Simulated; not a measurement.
The system is TiTeS.

```
Te Ti S
1.0
     3.60350    0.00000    0.00000
    -1.80175    3.12072    0.00000
     0.00000    0.00000    6.52559
Te Ti S
1 1 1
Direct
  0.00000 0.00000 0.74701
  0.33333 0.66667 0.03327
  0.66667 0.33333 0.21972
```

The cell comes from a database or a generator and needn't be the stable form of this composition.

| Item | Value |
| --- | --- |
| Program | unnamed code |
| Task | single point |
| Functional | PBEsol |
| Potentials or basis | all-electron LAPW, scalar-relativistic |
| Cutoff | 251 eV (chosen from the basis error) |
| Basis error allowed | 0.001 eV/atom |
| k mesh | 9 × 9 × 4 |
| Occupations | fermi-dirac, width 0.05 eV |
| Spin | no spin polarisation |

On this cell: pressure -2.7 GPa; largest force 0.191 eV/Å; band gap on the k mesh none (metal or under the smearing width).

The same run follows on a disturbed copy (atoms moved at random, drawn with an rms of 0.05 Å):

```
Te Ti S
1.0
     3.60350    0.00000    0.00000
    -1.80175    3.12072    0.00000
     0.00000    0.00000    6.52559
Te Ti S
1 1 1
Cartesian
  -0.0246 -0.0137 4.8069
  -0.0230 2.0970 0.2237
  1.7964 1.0382 1.3891
```

Q: What does the disturbed cell give?

A: The energy (extrapolated to zero smearing) moves by +8.1 meV/atom; pressure -3.0 GPa; largest force 0.691 eV/Å; band gap on the k mesh none (metal or under the smearing width).

Forces in eV/Å, atoms in the order of the input:
```
Te   0.023  0.041  0.570
Ti   0.076 -0.109 -0.678
S   -0.099  0.068  0.108
```

Stress tensor (GPa, compression positive):
```
-3.24  0.18 -0.34
 0.18 -2.99  0.01
-0.34  0.01 -2.80
```

Caveats: this functional lacks dispersion, which binds the layers, so the pressure and a relaxed spacing across them are unreliable (some runs).

Time and hardware: of two timed runs behind this (PBEsol single point; inputs of 3 atoms), the shorter needed 33 s of wall time and the longer 2.1 min, on 2 threads of Arm Neoverse N1. Launch command: `dft run input.yaml --threads 2 --pin off --max-ram 8192MiB --backend cpu --events-out ev --progress --plain --runs-dir out`. The hosts were shared, and the program was a development build.
